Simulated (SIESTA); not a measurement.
**SiO2 in SIESTA: convergence with k mesh**

Crystal: SiO2.

```xyz
12
Lattice="-2.8379 2.8379 5.6602 2.8379 -2.8379 5.6602 2.8379 2.8379 -5.6602" Properties=species:S:1:pos:R:3 pbc="T T T"
Si    0.7981    4.2593    1.4175
Si    4.2696    0.7655   -1.3884
Si   -1.3760    2.0164    4.2186
Si    2.0520   -1.4219    7.0386
O    -0.0023    2.8062    1.5407
O     4.0935    1.2559    2.8211
O     1.6452   -1.2521    2.8320
O    -0.0267   -0.0132    1.3052
O     0.0497    0.0171    9.9861
O     0.0259    2.8833    4.1143
O     1.2125   -1.2500    5.6513
O    -1.2556    1.1804    5.6466
```

The cell comes from a database or a generator and needn't be the stable form of this composition.

The cell isn't the ideal one: atoms moved at random, drawn with an rms of 0.05 Å.

| Quantity | Value |
| --- | --- |
| Program | SIESTA 5.4.2 |
| Task | single point |
| Functional | PBE |
| Potentials or basis | PseudoDojo 0.4 standard (PBE files) |
| Basis | DZP (energy shift 0.003 Ry) |
| Grid cutoff | 800 Ry |
| Energy shift | 0.003 Ry |
| k mesh | 2 × 2 × 2 |
| Occupations | fermi-dirac, width 0.05 eV |
| Spin | no spin polarisation |

These are the settings of the first run; the series varies k mesh, with any setting tied to it.

Hardware: 1 thread of Arm Neoverse V1, with other jobs on the host.

| k mesh | energy less the tightest run, at zero smearing (meV/atom) | largest force (eV/Å) | SCF cycles | CPU time (s) | peak memory (GiB) |
| --- | --- | --- | --- | --- | --- |
| 2 × 2 × 2 | 2.44 | 2.184 | 10 | 130 | 0.69 |
| 3 × 3 × 3 | 0.38 | 2.190 | 10 | 130 | 0.69 |
| 4 × 4 × 4 | -0.06 | 2.190 | 10 | 140 | 0.69 |
| 5 × 5 × 5 | 0.04 | 2.190 | 10 | 140 | 0.69 |
| 6 × 6 × 6 | 0.00 | 2.190 | 10 | 160 | 0.69 |
| 7 × 7 × 7 | 0.00 | 2.190 | 10 | 170 | 0.69 |
| 9 × 9 × 9 | 0.00 | 2.190 | 10 | 220 | 0.69 |

Against the tightest run, the energy stays within 1 meV/atom from 3 × 3 × 3 on; the largest force stays within 0.005 eV/Å from 3 × 3 × 3 on. Meshes of other sizes hit other points, so gaps and Fermi surfaces needn't settle smoothly. The tightest run that finished is the yardstick and may itself not be fully converged.

Caveat, for the tightest run too: an odd mesh through Γ misses points on the zone boundary, where band edges often lie; the basis of atomic orbitals isn't converged, which shifts pressures, moduli and gaps.
